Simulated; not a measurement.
# Calculated gradients around a point defect for BiCl3 with Ge replacing Bi

Defect: Ge replacing Bi, cell charge +1, 32 atoms; a supercell of BiCl3 (space group Pnma) built from a Materials Project structure (computed, not necessarily an observed phase), with the ions relaxed around the defect (PBE).

Space group Cm (No. 8); a = 12.7971, b = 17.7410, c = 10.0188 Å, β = 129.69°.

| site | Wyckoff | site symmetry | x | y | z |
| --- | --- | --- | --- | --- | --- |
| Ge | 2a | m | 0.8463 | 0.5000 | 0.4896 |
| Bi2 | 2a | m | 0.8419 | 0.0000 | 0.4438 |
| Bi3 | 4b | 1 | 0.8872 | 0.2351 | 0.5575 |
| Bi5 | 2a | m | 0.9085 | 0.0000 | 0.9924 |
| Bi6 | 2a | m | 0.8445 | 0.5000 | 0.9361 |
| Bi7 | 4b | 1 | 0.9086 | 0.7465 | 0.0599 |
| Cl9 | 4b | 1 | 0.9884 | 0.5908 | 0.6037 |
| Cl10 | 4b | 1 | 0.5384 | 0.5928 | 0.6808 |
| Cl11 | 4b | 1 | 0.6897 | 0.3227 | 0.3163 |
| Cl12 | 4b | 1 | 0.7118 | 0.8588 | 0.3166 |
| Cl13 | 4b | 1 | 0.8948 | 0.5971 | 0.1630 |
| Cl14 | 4b | 1 | 0.8891 | 0.0915 | 0.1710 |
| Cl15 | 4b | 1 | 0.8553 | 0.3395 | 0.8111 |
| Cl16 | 4b | 1 | 0.8834 | 0.8509 | 0.8480 |
| Cl17 | 4b | 1 | 0.6604 | 0.7633 | 0.9231 |
| Cl19 | 2a | m | 0.7015 | 0.5000 | 0.2032 |
| Cl20 | 2a | m | 0.0777 | 0.5000 | 0.0269 |
| Cl21 | 4b | 1 | 0.5124 | 0.7494 | 0.4406 |
| Cl23 | 2a | m | 0.7082 | 0.5000 | 0.5410 |
| Cl24 | 2a | m | 0.2324 | 0.5000 | 0.5836 |

One atom of each set is listed; the run and its k-mesh use a cell of 32 atoms with edges of 10.94, 10.02, 11.75 Å.

The numbers come from a DFT calculation (PBE, plane waves and PAW, scalar-relativistic, 420 eV cutoff, Γ-centred 2×2×2 k-points, Fermi–Dirac smearing 0.01 eV, cell charge +1).

C_Q = eQV_zz/h, which is 24.18 MHz for Q = 1 b and V_zz = 10²¹ V/m²; η = (V_xx − V_yy)/V_zz.

Moments used: Q(73Ge) = -196.0 mb; Q(35Cl) = -81.12 mb; Q(209Bi) = -516.0 mb.

The last gradient column comes from a run on the pure host: its own cell of 16 atoms at the same lattice, PBE, 4×3×5 k-points, ions relaxed with PBE. Small differences can come from the two k-meshes.

Task: List the sites by distance from the defect with their parameters.

Result: The run is not spin-polarised.

| site | atoms alike | distance (Å) | to the next image (Å) | V_zz (10²¹ V/m²) | η | C_Q (MHz) | V_zz (η) in the pure host |
| --- | --- | --- | --- | --- | --- | --- | --- |
| Ge | 1 | 0.00 | 10.02 | 4.87 | 0.80 | -23.1 | Bi -18.12 (0.78) |
| Cl23 | 1 | 2.13 | 8.49 | 27.7 | 0.18 | -54.3 | 18.87 (0.36) |
| Cl9 | 2 | 2.13 | 8.80 | 28.9 | 0.05 | -56.7 | 12.51 (0.91) |
| Cl19 | 1 | 2.21 | 8.42 | 26.4 | 0.44 | -51.8 | 18.87 (0.36) |
| Cl11 | 2 | 3.53 | 8.05 | 14.20 | 0.45 | -27.9 | 12.51 (0.91) |
| Cl13 | 2 | 4.08 | 6.60 | 14.41 | 0.65 | -28.3 | 12.51 (0.91) |
| Cl20 | 1 | 4.17 | 6.91 | 18.48 | 0.40 | -36.3 | 18.87 (0.36) |
| Cl15 | 2 | 4.24 | 7.44 | 12.81 | 0.82 | -25.1 | 12.51 (0.91) |
| Cl24 | 1 | 4.40 | 7.28 | 19.37 | 0.43 | -38.0 | 18.87 (0.36) |
| Bi6 | 1 | 4.49 | 5.53 | -20.3 | 0.80 | 253 | -18.12 (0.78) |
| Bi5 | 1 | 4.53 | 5.55 | 59.5 | 0.38 | -743 | -18.12 (0.78) |
| Bi3 | 2 | 4.73 | 7.58 | -19.57 | 0.99 | 244 | -18.12 (0.78) |
| Bi7 | 2 | 6.27 | 6.53 | -17.29 | 0.69 | 216 | -18.12 (0.78) |
| Cl12 | 2 | 6.44 | 6.53 | -12.21 | 0.92 | 23.9 | 12.51 (0.91) |

The nearest sites are listed, then the nearest (where missing) and the farthest of each element: 14 of 20 sites, with |V_zz| up to 18.46 on the others.

Against the pure host, among the host's own atoms, the gradient tensor moves most on Bi5 at 4.53 Å, by 75.6 along its most changed direction (V_zz from -18.12 to 59.5); on Cl12, the farthest listed (6.44 Å), it moves by 2.44. On Cl19 and Cl12 the largest value lies along another axis than in the host, so the two V_zz can't be compared directly. On Bi5 the defect's part outweighs the host's, and V_zz turns sign along the same axis.

The impurity has 4 Cl at 2.13–2.21 Å. It stands 0.5 Å off the host's site.

The defect repeats with the cell of 32 atoms, so it feels its images. Bi7 and Cl12 lie about as near to a second image as to the first, so V_zz and η there (zeros too) aren't those beside a lone defect. The relaxation keeps the site symmetry m of the start, so the impurity can move only within its mirror plane; a start off the site could end lower. A uniform background compensates the cell's charge. Spin–orbit coupling is left out, which by the program's warning shifts gradients at and beside Bi by some per cent, and by up to a factor of two. Where η is near 1 the sign of V_zz means little.

Run times: of two timed runs behind this (inputs of 16 to 32 atoms), the shorter needed 70 s of wall time and the longer 22 min, on 1 to 4 threads of Arm Neoverse N1 or Arm Neoverse V2. Launch command of the longer: `dft run input.yaml --threads 1 --pin off --max-ram 3072MiB --backend cpu --events-out ev --progress --plain --runs-dir out`. The machines were shared, so the times are rough. The program was a development build.
